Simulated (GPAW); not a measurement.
# YRh (Pm-3m) in GPAW: convergence with convergence criteria

Aim: find how far convergence criteria must go before the results for YRh settle, at PBEsol. This setting moves, with any that are tied to it; all else stays.

Everything below comes from runs of GPAW 26.7.0. Logs are shortened: lines on timing, memory, paths and dates and some standing lists are left out, and cuts for length are marked. The log counts tension as positive stress, the text compression.

### Step 1. The crystal as given

The structure is cubic, space group Pm-3m (No. 221). The conventional cell has a = 3.407 Å, b = 3.407 Å, c = 3.407 Å, α = 90.00°, β = 90.00°, γ = 90.00°. Around Rh (site symmetry m-3m) lie 8 Y at 2.95 Å. Y (site symmetry m-3m) has 8 Rh at 2.95 Å as nearest neighbours.

### Step 2. With convergence criteria density=0.001 energy=0.01 eigenstates=0.0001

run.py

```python
from ase.dft.bandgap import bandgap
from ase.io import read, write
from ase.units import GPa
from gpaw import GPAW, PW, setup_paths

setup_paths.insert(0, '.')

atoms = read('POSCAR')

calc = GPAW(mode=PW(600),
            xc='PBEsol',
            kpts={'size': (8, 8, 8), 'gamma': True},
            occupations={'name': 'fermi-dirac', 'width': 0.05},
            nbands=26,
            convergence={'density': 0.001, 'energy': 0.01, 'eigenstates': 0.0001},
            maxiter=100,
            txt='gpaw.txt')
atoms.calc = calc
energy = atoms.get_potential_energy()
forces = atoms.get_forces()
stress = atoms.get_stress()
calc.write('gs.gpw')
write('result.traj', atoms)
print(f'Energy: {energy:.6f} eV')
print('Forces (eV/A):')
print(forces.round(4))
print('Stress (GPa):', (stress / GPa).round(3))
print('Fermi level:', round(calc.get_fermi_level(), 4), 'eV')
print(f'Gap: {bandgap(calc)[0]:.4f} eV, direct: {bandgap(calc, direct=True)[0]:.4f} eV')
```

POSCAR

```
YRh
1.0
    3.4070000000      0.0000000000      0.0000000000
    0.0000000000      3.4070000000      0.0000000000
    0.0000000000      0.0000000000      3.4070000000
Rh Y
1 1
Direct
    0.0000000000      0.0000000000      0.0000000000
    0.5000000000      0.5000000000      0.5000000000
```

Potentials or basis: PAW data sets generated in the run's folder for this functional, pw.

Started as:

```console
> gpaw-setup -f PBEsol Rh Y
> OMP_NUM_THREADS=1 python run.py
```

Wall time 18 s (1 thread of Arm Neoverse V1, shared host); peak memory 0.16 GiB.

Results:

| Item | Value |
| --- | --- |
| Free energy | -14.8681 eV |
| Pressure | -2.1 GPa |
| Band gap on the k mesh | none (metal or under the smearing width) |

### Step 3. With convergence criteria default

Edit run.py of step 2 so:

```diff
@@ -14,3 +14,2 @@
             nbands=26,
-            convergence={'density': 0.001, 'energy': 0.01, 'eigenstates': 0.0001},
             maxiter=100,
```

POSCAR is that of step 2.

Potentials or basis: PAW data sets generated in the run's folder for this functional, pw.

Started as:

```console
> gpaw-setup -f PBEsol Rh Y
> OMP_NUM_THREADS=1 python run.py
```

Wall time 23 s (1 thread of Arm Neoverse V1, shared host); peak memory 0.16 GiB.

It converged, with:

```yaml
Free_energy: -14.8681 eV
Pressure: -1.9 GPa
Band_gap_on_the_k_mesh: none (metal or under the smearing width)
```

### Step 4. With convergence criteria density=1e-05 energy=1e-05

Edit run.py of step 3 so:

```diff
@@ -14,2 +14,3 @@
             nbands=26,
+            convergence={'density': 1e-05, 'energy': 1e-05},
             maxiter=100,
```

POSCAR is that of step 3.

Started as:

```console
> gpaw-setup -f PBEsol Rh Y
> OMP_NUM_THREADS=1 python run.py
```

Run time: 25 s. Hardware: 1 thread of Arm Neoverse V1, shared host; peak memory 0.16 GiB.

It converged, with:

| Property | Result |
| --- | --- |
| Free energy | -14.8681 eV |
| Pressure | -1.9 GPa |
| Band gap on the k mesh | none (metal or under the smearing width) |

### Step 5. With convergence criteria density=1e-05 forces=0.0001

Edit run.py of step 4 so:

```diff
@@ -14,3 +14,3 @@
             nbands=26,
-            convergence={'density': 1e-05, 'energy': 1e-05},
+            convergence={'density': 1e-05, 'forces': 0.0001},
             maxiter=100,
```

POSCAR is that of step 4.

Started as:

```console
> gpaw-setup -f PBEsol Rh Y
> OMP_NUM_THREADS=1 python run.py
```

Wall time 25 s (1 thread of Arm Neoverse V1, shared host); peak memory 0.16 GiB.

Results (log left out):

* Free energy: -14.8681 eV
* Pressure: -1.9 GPa
* Band gap on the k mesh: none (metal or under the smearing width)

### Step 6. With convergence criteria density=1e-06 energy=1e-06 eigenstates=1e-10

Edit run.py of step 5 so:

```diff
@@ -14,3 +14,3 @@
             nbands=26,
-            convergence={'density': 1e-05, 'forces': 0.0001},
+            convergence={'density': 1e-06, 'energy': 1e-06, 'eigenstates': 1e-10},
             maxiter=100,
```

POSCAR is that of step 5.

Potentials or basis: PAW data sets generated in the run's folder for this functional, pw.

Started as:

```console
> gpaw-setup -f PBEsol Rh Y
> OMP_NUM_THREADS=1 python run.py
```

gpaw.txt:

```text
__  _  _
 | _ |_)|_||  |
 |__||  | ||/\| - 26.7.0

Input parameters:
  mode=PW(ecut=600.0),
  convergence={'density': 1e-06, 'energy': 1e-06, 'eigenstates': 1e-10},
  kpts=MonkhorstPack(size=(8, 8, 8), gamma=True),
  maxiter=100,
  nbands=26,
  occupations=Occupations(name='fermi-dirac', width=0.05),
  xc=XC(name='PBEsol')

Diagonalizing LCAO Hamiltonian
Converting LCAO to pw mode
   .-------.
  /|       |
 * |       |
 | |  Y    |
 | .-------.
 |/       /
 Rh------*

Atoms  # Å, Bohr magnetons
|   | symbol |        x |        y |        z |    initial magnetic moments |
|---|--------|----------|----------|----------|-----------------------------|
| 0 |     Rh | 0.000000 | 0.000000 | 0.000000 | ( 0.0000,  0.0000,  0.0000) |
| 1 |      Y | 1.703500 | 1.703500 | 1.703500 | ( 0.0000,  0.0000,  0.0000) |

Unit cell  # Å
| periodic |        x |        y |        z |  lengths |    angles |
|----------|----------|----------|----------|----------|-----------|
|      yes | 3.407000 | 0.000000 | 0.000000 | 3.407000 | 90.000000 |
|      yes | 0.000000 | 3.407000 | 0.000000 | 3.407000 | 90.000000 |
|      yes | 0.000000 | 0.000000 | 3.407000 | 3.407000 | 90.000000 |

Number of symmetries: 48
Symmetry operations  # r_c * U_cc + t_c -> r_c
|    | kind |            matrix            |
|----|------|------------------------------|
|  0 |  E   |  1, 0, 0,  0, 1, 0,  0, 0, 1 |
|  1 |  σ   |  1, 0, 0,  0, 1, 0,  0, 0,-1 |
|  2 |  σ   |  1, 0, 0,  0, 0, 1,  0, 1, 0 |
|  3 |  C4  |  1, 0, 0,  0, 0, 1,  0,-1, 0 |
|  4 |  C4  |  1, 0, 0,  0, 0,-1,  0, 1, 0 |
|  5 |  σ   |  1, 0, 0,  0, 0,-1,  0,-1, 0 |
|  6 |  σ   |  1, 0, 0,  0,-1, 0,  0, 0, 1 |
|  7 |  C2  |  1, 0, 0,  0,-1, 0,  0, 0,-1 |
|  8 |  σ   |  0, 1, 0,  1, 0, 0,  0, 0, 1 |
|  9 |  C2  |  0, 1, 0,  1, 0, 0,  0, 0,-1 |
| 10 |  C3  |  0, 1, 0,  0, 0, 1,  1, 0, 0 |
| 11 |  S6  |  0, 1, 0,  0, 0, 1, -1, 0, 0 |
| 12 |  S6  |  0, 1, 0,  0, 0,-1,  1, 0, 0 |
| 13 |  C3  |  0, 1, 0,  0, 0,-1, -1, 0, 0 |
| 14 |  C4  |  0, 1, 0, -1, 0, 0,  0, 0, 1 |
| 15 |  S4  |  0, 1, 0, -1, 0, 0,  0, 0,-1 |
| 16 |  C3  |  0, 0, 1,  1, 0, 0,  0, 1, 0 |
| 17 |  S6  |  0, 0, 1,  1, 0, 0,  0,-1, 0 |
| 18 |  σ   |  0, 0, 1,  0, 1, 0,  1, 0, 0 |
| 19 |  C4  |  0, 0, 1,  0, 1, 0, -1, 0, 0 |
| 20 |  C2  |  0, 0, 1,  0,-1, 0,  1, 0, 0 |
| 21 |  S4  |  0, 0, 1,  0,-1, 0, -1, 0, 0 |
| 22 |  S6  |  0, 0, 1, -1, 0, 0,  0, 1, 0 |
| 23 |  C3  |  0, 0, 1, -1, 0, 0,  0,-1, 0 |
| 24 |  S6  |  0, 0,-1,  1, 0, 0,  0, 1, 0 |
| 25 |  C3  |  0, 0,-1,  1, 0, 0,  0,-1, 0 |
| 26 |  C4  |  0, 0,-1,  0, 1, 0,  1, 0, 0 |
| 27 |  σ   |  0, 0,-1,  0, 1, 0, -1, 0, 0 |
| 28 |  S4  |  0, 0,-1,  0,-1, 0,  1, 0, 0 |
| 29 |  C2  |  0, 0,-1,  0,-1, 0, -1, 0, 0 |
| 30 |  C3  |  0, 0,-1, -1, 0, 0,  0, 1, 0 |
| 31 |  S6  |  0, 0,-1, -1, 0, 0,  0,-1, 0 |
| 32 |  C4  |  0,-1, 0,  1, 0, 0,  0, 0, 1 |
| 33 |  S4  |  0,-1, 0,  1, 0, 0,  0, 0,-1 |
| 34 |  S6  |  0,-1, 0,  0, 0, 1,  1, 0, 0 |
| 35 |  C3  |  0,-1, 0,  0, 0, 1, -1, 0, 0 |
| 36 |  C3  |  0,-1, 0,  0, 0,-1,  1, 0, 0 |
| 37 |  S6  |  0,-1, 0,  0, 0,-1, -1, 0, 0 |
| 38 |  σ   |  0,-1, 0, -1, 0, 0,  0, 0, 1 |
| 39 |  C2  |  0,-1, 0, -1, 0, 0,  0, 0,-1 |
| 40 |  σ   | -1, 0, 0,  0, 1, 0,  0, 0, 1 |
| 41 |  C2  | -1, 0, 0,  0, 1, 0,  0, 0,-1 |
| 42 |  C2  | -1, 0, 0,  0, 0, 1,  0, 1, 0 |
| 43 |  S4  | -1, 0, 0,  0, 0, 1,  0,-1, 0 |
| 44 |  S4  | -1, 0, 0,  0, 0,-1,  0, 1, 0 |
| 45 |  C2  | -1, 0, 0,  0, 0,-1,  0,-1, 0 |
| 46 |  C2  | -1, 0, 0,  0,-1, 0,  0, 0, 1 |
| 47 |  i   | -1, 0, 0,  0,-1, 0,  0, 0,-1 |

BZ-sampling:
  Number of BZ points: 512
  Number of IBZ points: 35

  Monkhorst-Pack size: [8, 8, 8]
  Monkhorst-Pack shift: [0.0625, 0.0625, 0.0625]

K-points  # in reciprocal-cell coordinates
|     |                                coordinates |     weight |
|-----|--------------------------------------------|------------|
|   0 | (  0.00000000,   0.00000000,   0.00000000) | 0.00195312 |
|   1 | (  0.12500000,   0.00000000,   0.00000000) | 0.01171875 |
|   2 | (  0.12500000,   0.12500000,   0.00000000) | 0.02343750 |
|   3 | (  0.12500000,   0.12500000,   0.12500000) | 0.01562500 |
|   4 | (  0.25000000,   0.00000000,   0.00000000) | 0.01171875 |
|   5 | (  0.25000000,   0.12500000,   0.00000000) | 0.04687500 |
|   6 | (  0.25000000,   0.12500000,   0.12500000) | 0.04687500 |
|   7 | (  0.25000000,   0.25000000,   0.00000000) | 0.02343750 |
|   8 | (  0.25000000,   0.25000000,   0.12500000) | 0.04687500 |
|   9 | (  0.25000000,   0.25000000,   0.25000000) | 0.01562500 |
| ... |                                            |            |
|  34 | (  0.50000000,   0.50000000,   0.50000000) | 0.00195312 |

Plane wave coefficients: 1357
Cutoff: 600.0 eV

Spin-components: 1 (collinear spins)
Bands:           26
Projectors:      12
Spin-degeneracy: 2
Datatype:        complex128

Parallelization:
  kpt:    1
  domain: 1
  band:   1

Density:
  Valence electrons: 26.0
  Components: 1
  Grid points: [20 20 20]
  Charge: 0.0  # |e|

Potential:
  Grid points: [20 20 20]

species:
  Rh:
    name:    Rhodium
    Z:       45.0
    valence: 15
    core:    30
    charge:  0.0  # [|e|]
    compensation charges:
      type: gauss
      rc: 0.38  # [Å]
      lmax: 2
    cutoffs:
      filter: 2.48  # [Å]
      core: 2.35  # [Å]
    projectors
    | kind |    occ | energy [eV] | rcut [Å] |
    |------|--------|-------------|----------|
    |   5s |  1.000 |      -4.322 |    1.270 |
    |   4p |  6.000 |     -50.387 |    1.381 |
    |   5p |  0.000 |      -0.797 |    1.381 |
    |   4d |  8.000 |      -5.955 |    1.244 |
    |    s |        |      22.889 |    1.270 |
    |    d |        |      21.257 |    1.244 |

    Using partial waves for Rh as LCAO basis

  Y:
    name:    Yttrium
    Z:       39.0
    valence: 11
    core:    28
    charge:  0.0  # [|e|]
    compensation charges:
      type: gauss
      rc: 0.40  # [Å]
      lmax: 2
    cutoffs:
      filter: 2.39  # [Å]
      core: 1.70  # [Å]
    projectors
    | kind |    occ | energy [eV] | rcut [Å] |
    |------|--------|-------------|----------|
    |   4s |  2.000 |     -47.929 |    1.328 |
    |   5s |  2.000 |      -4.119 |    1.328 |
    |   4p |  6.000 |     -27.892 |    1.318 |
    |   5p |  0.000 |      -1.425 |    1.318 |
    |   4d |  1.000 |      -2.527 |    1.286 |
    |    d |        |      24.684 |    1.286 |

    Using partial waves for Y as LCAO basis

Reference energy: -222107.100168  # eV

eigensolver:
  PPCG
  Converge bands: occupied
  niter=2

density mixing:
  MSR1-Mixer
  Pratt-step length: 0.05
  Maximum mixing coefficient: 0.75
  Old densities: 10
  SVD Regularization: 0.005
  Good broyden scale: 1.0
  Trust region scale: 1.0
  Backstep threshold: 4.0
  History deletion threshold: 6.0
  Fourier metric: weight=20.0, sigma=0.015

occupation numbers:
  Fermi-Dirac:
    width: 0.0500  # eV

poisson solver:
  ecut: 4800.0  # eV

xc functional:
  name: PBEsol with 2 nearest neighbor stencil

convergence criteria:
- Maximum integral of absolute [dens]ity change: 1e-06 electrons / valence electron
- Maximum [total energy] change in last 3 cyles: 1e-06 eV / valence electron
- Maximum integral of absolute [eigenst]ate change: 1e-10 eV^2 / valence electron
maximum number of iterations: 100

SCF iterations
|iter     | |      energy | eigst |  dens |
|---------|-|-------------|-------|-------|
|iter:   1| |  -15.544143 | +0.07 |       |
|iter:   2| |  -15.263574 | -2.42 | -1.15 |
|iter:   3| |  -14.924547 | -2.18 | -1.25 |
|iter:   4| |  -14.867526 | -2.84 | -1.61 |
|iter:   5| |  -14.858122 | -3.05 | -1.86 |
|iter:   6| |  -14.859951 | -3.70 | -2.36 |
|iter:   7| |  -14.860103 | -5.03 | -3.12 |
|iter:   8| |  -14.860110 | -6.02 | -3.61 |
|iter:   9| |  -14.860110c| -7.41 | -4.77 |
|iter:  10| |  -14.860110c| -8.32 | -4.75 |
|iter:  11| |  -14.860110c| -9.54 | -5.84 |
|iter:  12| |  -14.860110c|-10.16c| -6.40c|

Converged in 12 steps
Energy contributions relative to reference atoms: (reference = -222107.100168)

Energy contributions:
  Kinetic:          -1.928136
  Coulomb:           0.751780
  Zero:             -0.334729
  External:          0.000000
  Xc:              -13.340992
  Entropy:          -0.016066
  Spinorbit:         0.000000
  ----------------------------
  Free energy:     -14.868143
  Extrapolated:    -14.860110

dipole moment: (-10.207695, -10.207695, -10.207695)  # |e|*Ang

Fermi level: 9.373
Eigenvalues  # (at kpt = [0.000, 0.000, 0.000])
| band index |      eig [eV] | occ [0-2] |
|------------|---------------|-----------|
|          0 |       -36.501 |     2.000 |
|        ... |               |           |
|          5 |       -12.488 |     2.000 |
|          6 |       -12.488 |     2.000 |
|          7 |         3.493 |     2.000 |
|          8 |         5.498 |     2.000 |
|          9 |         5.498 |     2.000 |
|         10 |         7.748 |     2.000 |
[... 8 lines left out ...]
|         19 |        17.333 |     0.000 |
|         20 |        17.333 |     0.000 |
|        ... |               |           |
|         25 |        26.695 |     0.000 |

No gap
No difference between direct/indirect transitions

Forces  # eV/Ang
|        x |        y |        z |
|----------|----------|----------|
| -0.00000 |  0.00000 |  0.00000 |  # Rh   0
| -0.00000 | -0.00000 | -0.00000 |  # Y    1

Stress tensor  # eV/Ang^3
|        x |        y |        z |
|----------|----------|----------|
| 0.012079 | 0.000000 | 0.000000 |
| 0.000000 | 0.012079 | 0.000000 |
| 0.000000 | 0.000000 | 0.012079 |

# Writing to gs.gpw (mode='')
```

Run time: 27 s. Hardware: 1 thread of Arm Neoverse V1, shared host; peak memory 0.16 GiB.

What came out:

| Quantity | Value |
| --- | --- |
| Free energy | -14.8681 eV |
| Pressure | -1.9 GPa |
| Band gap on the k mesh | none (metal or under the smearing width) |

### Step 7. Summary

```csv
convergence criteria,"energy less the tightest run, at zero smearing (meV/atom)",pressure (GPa),SCF cycles,CPU time (s),peak memory (GiB)
density=0.001 energy=0.01 eigenstates=0.0001,0.01,-2.11,7,18,0.16
default,0.00,-1.94,9,23,0.16
density=1e-05 energy=1e-05,0.00,-1.94,11,25,0.16
density=1e-05 forces=0.0001,0.00,-1.94,12,25,0.16
density=1e-06 energy=1e-06 eigenstates=1e-10,0.00,-1.94,12,27,0.16
```

Against the tightest run, the energy stays within 1 meV/atom from density=0.001 energy=0.01 eigenstates=0.0001 on; the pressure stays within 0.1 GPa from default on. The tightest run that finished is the yardstick and may itself not be fully converged.
